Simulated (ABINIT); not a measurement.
# MnI2 (P-3m1) in ABINIT: band structure with LDA

Aim: the band structure of MnI2 with LDA.

Everything below comes from runs of ABINIT 10.8.3 (patched build). Logs are shortened: lines on timing, memory, paths and dates and some standing lists are left out, and cuts for length are marked. The log counts tension as positive stress, the text compression.

### 1 The crystal as given

Symmetry: P-3m1, No. 164, trigonal system. Conventional cell: a = 4.160 Å, b = 4.160 Å, c = 6.820 Å, α = 90.00°, β = 90.00°, γ = 120.00°. I (site symmetry 3m) has 3 Mn at 2.95 Å as nearest neighbours. Mn (site symmetry -3m) is surrounded by 6 I at 2.95 Å.

### 2 Band structure, LDA, collinear spin, ferromagnetic start

The input, run.abi:

```
# Datasets: ground state, then fixed potential
ndtset 2

# Pseudopotentials
pp_dirpath "./"
pseudos "I.LDA_PW-JTH.xml, Mn.LDA_PW-JTH.xml"

# Structure
acell 3*1.0
rprim
     7.8612606784     0.0000000000     0.0000000000
    -3.9306303392     6.8080514532     0.0000000000
     0.0000000000     0.0000000000    12.8879321699
ntypat 2
znucl 53 25
natom 3
typat 1 1 2
xred
     0.6666666667     0.3333333333     0.7500000000
     0.3333333333     0.6666666667     0.2500000000
     0.0000000000     0.0000000000     0.0000000000

# Plane-wave basis
ecut 26.0
pawecutdg 48.0

# Exchange and correlation
ixc 7

# Bands and occupations
occopt 3
tsmear 0.05 eV

# Spin
nsppol 2
spinat
     0.0000000000     0.0000000000     0.0000000000
     0.0000000000     0.0000000000     0.0000000000
     0.0000000000     0.0000000000     4.0000000000

# SCF cycle
nstep 100

# Output
iomode 3
prtwf 0
prteig 0
prtebands 0
enunit 1
prtden1 1

# Dataset 1
kptopt1 1
ngkpt1 7 7 4
nshiftk1 1
shiftk1 0.0 0.0 0.0
nband1 20
tolvrs1 1.0e-9

# Dataset 2: bands along G-M-K-G-A-L-H-A
iscf2 -2
getden2 1
nband2 26
nbdbuf2 4
tolwfr2 1.0e-11
kptopt2 -7
ndivsm2 6
prteig2 1
kptbounds2
     0.0000000000     0.0000000000     0.0000000000
     0.5000000000     0.0000000000     0.0000000000
     0.3333333333     0.3333333333     0.0000000000
     0.0000000000     0.0000000000     0.0000000000
     0.0000000000     0.0000000000     0.5000000000
     0.5000000000     0.0000000000     0.5000000000
     0.3333333333     0.3333333333     0.5000000000
     0.0000000000     0.0000000000     0.5000000000
```

Potentials or basis: JTH PAW LDA v2.0.

On the command line:

```
> mpirun --bind-to none -np 4 abinit run.abi > log 2>&1
```

run.abo:

```text
.Version 10.8.3 of ABINIT
 DATASET    1 : space group P-3 m 1 (#164); Bravais hP (primitive hexag.)
================================================================================
 Values of the parameters that define the memory need for DATASET  1.
     intxc =       0    ionmov =       0      iscf =      17    lmnmax =      18
     lnmax =       6     mgfft =      60  mpssoang =       3    mqgrid =    4020
     natom =       3  nloc_mem =       2    nspden =       2   nspinor =       1
    nsppol =       2      nsym =      12    n1xccc =       1    ntypat =       2
    occopt =       3   xclevel =       1
       mpw =        4397          nfft =       96000          nkpt =          28
Pmy_natom=         1
 PAW method is used; the additional fine FFT grid is defined by:
   mgfftf=        90    nfftf =    225000
================================================================================
================================================================================

 DATASET    2 : space group P-3 m 1 (#164); Bravais hP (primitive hexag.)
================================================================================
 Values of the parameters that define the memory need for DATASET  2.
     intxc =       0    ionmov =       0      iscf =      -2    lmnmax =      18
     lnmax =       6     mgfft =      60  mpssoang =       3    mqgrid =    4020
     natom =       3  nloc_mem =       2    nspden =       2   nspinor =       1
    nsppol =       2      nsym =      12    n1xccc =       1    ntypat =       2
    occopt =       3   xclevel =       1
       mpw =        4407          nfft =       96000          nkpt =          69
Pmy_natom=         1
 PAW method is used; the additional fine FFT grid is defined by:
   mgfftf=        90    nfftf =    225000
================================================================================
================================================================================

--------------------------------------------------------------------------------
------------- Echo of variables that govern the present computation ------------
--------------------------------------------------------------------------------
 -outvars: echo values of preprocessed input variables --------
            acell      1.0000000000E+00  1.0000000000E+00  1.0000000000E+00 Bohr
              amu      1.26904470E+02  5.49380500E+01
             ecut      2.60000000E+01 Hartree
           enunit           1
           getden1          0
           getden2          1
             iscf1         17
             iscf2         -2
                       outvar_i_n : Printing only first  50 k-points.
              ixc           7
           jdtset        1    2
                       outvar_i_n : Printing only first  50 k-points.
           kptopt1          1
           kptopt2         -7
         kptrlatt        7    0    0      0    7    0      0    0    4
          kptrlen1     5.15517287E+01
          kptrlen2     3.00000000E+01
            natom           3
            nband1         20
            nband2         26
           nbdbuf1          0
           nbdbuf2          4
           ndtset           2
           ndivsm1          0
           ndivsm2          6
            ngfft          40      40      60
          ngfftdg          50      50      90
             nkpt1         28
             nkpt2         69
           nspden           2
           nsppol           2
            nstep         100
             nsym          12
           ntypat           2
           occopt           3
        pawecutdg      4.80000000E+01 Hartree
        prtebands           0
           prteig1          0
           prteig2          1
            prtwf           0
            rprim      7.8612606784E+00  0.0000000000E+00  0.0000000000E+00
                      -3.9306303392E+00  6.8080514532E+00  0.0000000000E+00
[... 1706 lines left out ...]

 Integrated electronic and magnetization densities in atomic spheres:
 ------------------------------------------------------------------------------------------------------------
 Radius=ratsph(iatom), smearing ratsm=  0.0000. Diff(up-dn)=approximate z local magnetic moment.
    Atom    Radius    up_density   dn_density  Total(up+dn)  Diff(up-dn)
    1  I   2.30022     2.042019     1.949910      3.991928     0.092109
    2  I   2.30022     2.042019     1.949910      3.991928     0.092109
    3 Mn   2.11192     8.589513     4.357646     12.947159     4.231866
 ------------------------------------------------------------------------------------------------------------
  Sum:                12.673550     8.257465     20.931015     4.416085
 Total magnetization (from the atomic spheres):                4.416085
 Total magnetization (exact up - dn):                          4.999980

================================================================================

 ----iterations are completed or convergence reached----

 Mean square residual over all n,k,spin=   52.357E-13; max=  99.997E-13
 reduced coordinates (array xred) for    3 atoms
       0.666666666667      0.333333333333      0.750000000000
       0.333333333333      0.666666666667      0.250000000000
       0.000000000000      0.000000000000      0.000000000000

 cartesian coordinates (angstrom) at end:
    1      2.07999999857747     1.20088855908147     5.11499999651097
    2      0.00000000000000     2.40177711816293     1.70499999883699
    3      0.00000000000000     0.00000000000000     0.00000000000000
 length scales=  1.000000000000  1.000000000000  1.000000000000 bohr
              =  0.529177210544  0.529177210544  0.529177210544 angstroms
 Eigenvalues (   eV  ) for nkpt=  69  k points, SPIN UP:
 kpt#   1, nband= 26, wtk=  1.00000, kpt=  0.0000  0.0000  0.0000 (reduced coord)
 -83.48044  -52.58811  -52.58811  -52.57676  -15.85426  -15.14488   -7.53635   -6.10946
  -6.10946   -5.32624   -5.32624   -5.13177   -3.72936   -3.72936   -3.66409   -2.96750
  -2.96750   -0.37467    1.03395    3.25948    3.25948    5.07460    5.96657    5.96658
   6.05210    6.96427
 kpt#   2, nband= 26, wtk=  1.00000, kpt=  0.0455  0.0000  0.0000 (reduced coord)
 -83.48044  -52.58813  -52.58811  -52.57676  -15.84329  -15.14020   -7.51848   -6.12012
  -6.10594   -5.33593   -5.33242   -5.14049   -3.83730   -3.75295   -3.68242   -3.00539
  -2.96679   -0.26583    1.13788    3.13729    3.29662    5.14890    5.68998    5.94627
   5.99592    6.53629
 kpt#   3, nband= 26, wtk=  1.00000, kpt=  0.0909  0.0000  0.0000 (reduced coord)
 -83.48044  -52.58819  -52.58813  -52.57675  -15.81086  -15.12662   -7.46552   -6.15057
  -6.09586   -5.37381   -5.34963   -5.16680   -4.09765   -3.82093   -3.75465   -3.09391
  -2.96489    0.01579    1.40922    2.85858    3.39695    5.14801    5.30818    5.62173
   6.03610    6.22730
 kpt#   4, nband= 26, wtk=  1.00000, kpt=  0.1364  0.0000  0.0000 (reduced coord)
 -83.48043  -52.58829  -52.58816  -52.57673  -15.75842  -15.10543   -7.37958   -6.19678
[... 313 lines left out ...]
 kpt#  67, nband= 26, wtk=  1.00000, kpt=  0.0513  0.0513  0.5000 (reduced coord)
 -83.48044  -52.58819  -52.58813  -52.57675  -15.61801  -15.37095   -6.72723   -6.22224
  -6.08161   -5.36673   -5.36485   -5.14254   -5.07736   -3.95104   -3.90121   -3.11381
  -2.88618    1.05213    1.49321    2.90377    3.20468    4.27798    4.56896    5.40547
   5.46157    7.63605
 kpt#  68, nband= 26, wtk=  1.00000, kpt=  0.0256  0.0256  0.5000 (reduced coord)
 -83.48044  -52.58813  -52.58811  -52.57676  -15.64593  -15.38971   -6.74756   -6.12998
  -6.08926   -5.33840   -5.33491   -5.25750   -4.99660   -3.88952   -3.87326   -2.89771
  -2.83127    1.00622    1.22778    2.97805    3.07520    4.48439    4.64277    5.28166
   5.38825    7.60043
 kpt#  69, nband= 26, wtk=  1.00000, kpt=  0.0000  0.0000  0.5000 (reduced coord)
 -83.48044  -52.58811  -52.58811  -52.57676  -15.65540  -15.39610   -6.75511   -6.09217
  -6.09217   -5.32756   -5.32756   -5.30477   -4.96533   -3.86531   -3.86531   -2.81296
  -2.81296    0.97919    1.12501    3.02990    3.02990    4.43224    4.88933    5.24050
   5.24050    7.59016
 Eigenvalues (   eV  ) for nkpt=  69  k points, SPIN DOWN:
 kpt#   1, nband= 26, wtk=  1.00000, kpt=  0.0000  0.0000  0.0000 (reduced coord)
 -78.92796  -48.15357  -48.15357  -48.14067  -15.70475  -15.02663   -7.11712   -4.55925
  -4.55925   -3.56924   -3.56924   -3.51841   -1.64467   -1.64467   -1.58724   -0.70452
  -0.70452    0.24325    1.40137    3.92255    3.92255    5.77510    6.58518    6.60667
   6.60667    7.52893
 kpt#   2, nband= 26, wtk=  1.00000, kpt=  0.0455  0.0000  0.0000 (reduced coord)
 -78.92796  -48.15360  -48.15358  -48.14067  -15.69417  -15.02184   -7.09960   -4.60801
  -4.56481   -3.69032   -3.59683   -3.53031   -1.64151   -1.62593   -1.56779   -0.72504
  -0.70868    0.34401    1.51139    3.81320    3.96547    5.82988    6.29906    6.38289
   6.63803    7.10611
 kpt#   3, nband= 26, wtk=  1.00000, kpt=  0.0909  0.0000  0.0000 (reduced coord)
 -78.92796  -48.15369  -48.15360  -48.14065  -15.66288  -15.00788   -7.04760   -4.74580
  -4.58103   -3.99825   -3.67355   -3.57138   -1.65282   -1.57630   -1.51281   -0.76648
  -0.71816    0.61934    1.79724    3.55164    4.08240    5.76829    5.83542    6.01559
   6.64351    6.75594
 kpt#   4, nband= 26, wtk=  1.00000, kpt=  0.1364  0.0000  0.0000 (reduced coord)
 -78.92795  -48.15384  -48.15364  -48.14063  -15.61231  -14.98610   -6.96299   -4.95567
[... 314 lines left out ...]
 -78.92795  -48.15369  -48.15360  -48.14065  -15.46571  -15.25327   -6.14728   -5.29189
  -4.49809   -4.47696   -4.00056   -3.80617   -1.62263   -1.62108   -1.44243   -0.76046
  -0.62833    1.86747    1.93492    3.46638    3.87612    4.62540    5.05760    5.78305
   5.92121    8.16696
 kpt#  68, nband= 26, wtk=  1.00000, kpt=  0.0256  0.0256  0.5000 (reduced coord)
 -78.92796  -48.15360  -48.15358  -48.14067  -15.49233  -15.27233   -6.15219   -5.20309
  -4.48174   -4.47662   -3.79153   -3.73434   -1.64357   -1.63801   -1.52887   -0.63510
  -0.59199    1.65649    1.79970    3.61423    3.74777    4.87713    4.96126    5.80210
   5.81396    8.01038
 kpt#  69, nband= 26, wtk=  1.00000, kpt=  0.0000  0.0000  0.5000 (reduced coord)
 -78.92796  -48.15357  -48.15357  -48.14067  -15.50136  -15.27882   -6.15483   -5.17238
  -4.47667   -4.47667   -3.70983   -3.70983   -1.65132   -1.65132   -1.55862   -0.57959
  -0.57959    1.54642    1.76704    3.69992    3.69992    4.89596    5.00277    5.77929
   5.77929    7.90561

== END DATASET(S) ==============================================================
================================================================================

 -outvars: echo values of variables after computation  --------
            acell      1.0000000000E+00  1.0000000000E+00  1.0000000000E+00 Bohr
           etotal1    -1.2851165198E+02
            fcart1    -1.1484258281E-29  8.5732227887E-29  1.2366842182E-02
                      -1.1484258281E-29 -7.2471348667E-29 -1.2366842182E-02
                       2.2968516561E-29 -1.3260879220E-29 -0.0000000000E+00
            rprim      7.8612606784E+00  0.0000000000E+00  0.0000000000E+00
                      -3.9306303392E+00  6.8080514532E+00  0.0000000000E+00
                       0.0000000000E+00  0.0000000000E+00  1.2887932170E+01
           strten1     1.2936007933E-04  1.2936007956E-04  1.3170471440E-04
                       0.0000000000E+00  0.0000000000E+00  0.0000000000E+00
           xangst      2.0799999986E+00  1.2008885591E+00  5.1149999965E+00
                       1.3585001123E-18  2.4017771182E+00  1.7049999988E+00
                       0.0000000000E+00  0.0000000000E+00  0.0000000000E+00
             xred      6.6666666667E-01  3.3333333333E-01  7.5000000000E-01
                       3.3333333333E-01  6.6666666667E-01  2.5000000000E-01
                       0.0000000000E+00  0.0000000000E+00  0.0000000000E+00
 Calculation completed.
```

It took 2.5 min on 4 MPI ranks of Arm Neoverse V2, shared host; peak memory 0.76 GiB.

Results:

| Item | Value |
| --- | --- |
| Free energy | -3496.9802 eV |
| Pressure | -3.8 GPa |
| Largest force | 0.636 eV/Å |
| Band gap on the k mesh | 0.89 eV, indirect (least direct gap 1.03 eV) |
| Band gap along the path | 0.88 eV, indirect (least direct gap 1.01 eV) |
| Net moment | 5.00 μB per cell |
| Site moments | I +0.09; Mn +4.23 μB |
| Valence electrons inside the program's atomic spheres | I 3.99; Mn 12.95 |

Forces on the atoms (eV/Å):
```
I    0.000  0.000  0.636
I    0.000  0.000 -0.636
Mn   0.000  0.000  0.000
```

Levels at the corners of the path, in eV from the valence-band top:
Spin up:
```
point  band 15  band 16  band 17  band 18  band 19  band 20
    Γ    -0.85    -0.15    -0.15     2.44     3.85     6.07
    M    -2.20    -0.64    -0.14     2.83     4.35     5.18
    K    -1.94    -1.04    -1.04     2.73     6.53     6.53
    Γ    -0.85    -0.15    -0.15     2.44     3.85     6.07
    A    -1.05     0.00     0.00     3.79     3.94     5.84
    L    -1.96    -0.45    -0.42     2.47     4.12     5.12
    H    -2.14    -0.34    -0.34     3.76     4.84     4.84
    A    -1.05     0.00     0.00     3.79     3.94     5.84
```
Spin down:
```tsv
point	band 9	band 10	band 11	band 12	band 13	band 14	band 15	band 16
Γ	-1.75	-0.76	-0.76	-0.71	1.17	1.17	1.23	2.11
M	-2.64	-2.08	-2.00	-1.72	0.88	1.52	1.55	2.13
K	-3.09	-2.49	-2.28	-2.28	1.34	1.54	1.54	1.92
Γ	-1.75	-0.76	-0.76	-0.71	1.17	1.17	1.23	2.11
A	-1.66	-1.66	-0.90	-0.90	1.16	1.16	1.25	2.23
L	-2.01	-1.94	-1.76	-1.75	0.89	1.51	1.56	2.08
H	-3.50	-2.91	-1.70	-1.70	1.37	1.47	1.47	2.21
A	-1.66	-1.66	-0.90	-0.90	1.16	1.16	1.25	2.23
```

Caveat: spin-orbit coupling is left out, which moves the levels of the heavy elements; the cell's inner coordinates are idealised or old, which leaves forces on the atoms.
